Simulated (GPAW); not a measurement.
Runs of GPAW 26.7.0 on Pd. Symmetry: Im-3m, No. 229, cubic system. The conventional cell has a = 3.145 Å, b = 3.145 Å, c = 3.145 Å, α = 90.00°, β = 90.00°, γ = 90.00°. Pd (site symmetry m-3m) has 8 Pd at 2.72 Å as nearest neighbours. This isn't the form of Pd at room conditions, which is fcc.

```csv
task,level,cell,smearing,optimizer,fmax,max steps,convergence,gap on the mesh (eV),pressure (GPa),relaxed volume (Å³/atom)
relaxation of cell and atoms,PBEsol+D4,relaxed,fermi-dirac 0.05 eV,BFGS,0.02 eV/Å,60,density=1e-05 forces=0.0001,none,0.0,(a)
electron localisation function,PBEsol+D4,as given,fermi-dirac 0.02 eV,-,-,-,-,none,-12.3,-
relaxation of cell and atoms,PBEsol+D3(BJ)+ATM,relaxed,fermi-dirac 0.05 eV,BFGS,0.02 eV/Å,60,density=1e-05 forces=0.0001,none,0.0,14.34
relaxation of cell and atoms,PBEsol+D3,relaxed,fermi-dirac 0.05 eV,BFGS,0.02 eV/Å,60,density=1e-05 forces=0.0001,none,0.0,14.28
```

Alike in all rows: potentials or basis PAW data sets generated in the run's folder for this functional, pw; no spin polarisation; k mesh 12 × 12 × 12; cutoff (eV) 600.

Problem. Fill in the values left out.

Solution. (a) 14.49.

Caveats: pairwise dispersion overbinds metals, which lowers pressure and volume; the real-space grid changes only in steps as the cell moves (some runs).

A k mesh can miss the band edges, and the runs leave out spin-orbit coupling on Pd.

A gap of «none» marks a metal or a gap under the smearing width.

Not every run made on this cell is shown here.

Time and hardware: 4 timed runs behind this took 11 to 28 s of wall time each, on one thread of Arm Neoverse V2 or Intel Xeon 6975P-C (Granite Rapids). Of these: PBEsol+D4 cell relaxation, 27 s; PBEsol+D3 cell relaxation, 28 s. This isn't a like-for-like benchmark. The hosts were shared with other jobs.
